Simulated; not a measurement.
FePt3: what symmetry allows forces and stress to be

```
Fe Pt
1.0
     3.83958    0.07728    0.00185
     0.07728    3.87412   -0.07728
     0.00185   -0.07728    3.83958
Fe Pt
1 3
Direct
  0.97478 0.00976 0.02522
  0.00624 0.48743 0.49947
  0.51845 0.01537 0.48155
  0.50053 0.48743 0.99376
```

Theory: DFT PBEsol, scalar-relativistic, plane waves, PAW.

Cutoff 420 eV; k points 10×10×10 on the computed 4-atom cell (Γ-centred); Gaussian smearing, width 0.10 eV; collinear spin from starting moments 3.59 0.41 0.41 0.41 μB.

This distorted cell has space group Cm, with 2 operations that respect the starting moments. Operations that also reverse all spins aren't counted, and can restrict forces and stress further.

Problem. Without a calculation: in which directions can each atom feel a force?

Solution. A force must be left unchanged by every operation that keeps its atom in place, so it lies in the space that those operations leave fixed. Atoms that the group maps onto each other feel forces of one size.
```json
{"atom": "Fe1", "site symmetry": "m", "operations at the site": "2", "equivalent to atom": "1", "allowed force (Cartesian)": "in the plane normal to (0.71, 0.00, 0.71)"}
{"atom": "Pt2", "site symmetry": "1", "operations at the site": "1", "equivalent to atom": "2", "allowed force (Cartesian)": "any direction"}
{"atom": "Pt3", "site symmetry": "m", "operations at the site": "2", "equivalent to atom": "3", "allowed force (Cartesian)": "in the plane normal to (0.71, 0.00, 0.71)"}
{"atom": "Pt4", "site symmetry": "1", "operations at the site": "1", "equivalent to atom": "2", "allowed force (Cartesian)": "any direction"}
```

That leaves 7 independent force components of 12, tied by 2 conditions that the forces sum to zero, so 5 remain. A relaxation in this cell that keeps the symmetry moves the atoms in these directions alone.

Problem. And the stress tensor?

Solution. It must be invariant under the point group, which leaves 4 independent components: xx = zz. Further linear relations between components hold in this frame.

Problem. Do the computed values obey this?

Solution. Yes. Forces (eV/Å):
```
Fe1  1.009 -0.717 -1.009
Pt2 -0.031  1.206  0.233
Pt3 -0.745 -1.694  0.745
Pt4 -0.233  1.206  0.031
```

Stress (GPa, compression positive, xx yy zz yz xz xy): 6.56 5.06 6.56 4.92 -1.81 -4.92. The program imposes the same operations on density, forces and stress, so this confirms the analysis and is no independent test of the calculation.

Spin-orbit coupling is left out, which matters for the bands of heavy elements. Only parallel moments were tried here.

Cost: 1 run of about 1.7 core-minutes, on Intel Xeon 6975P-C (Granite Rapids) (shared hosts).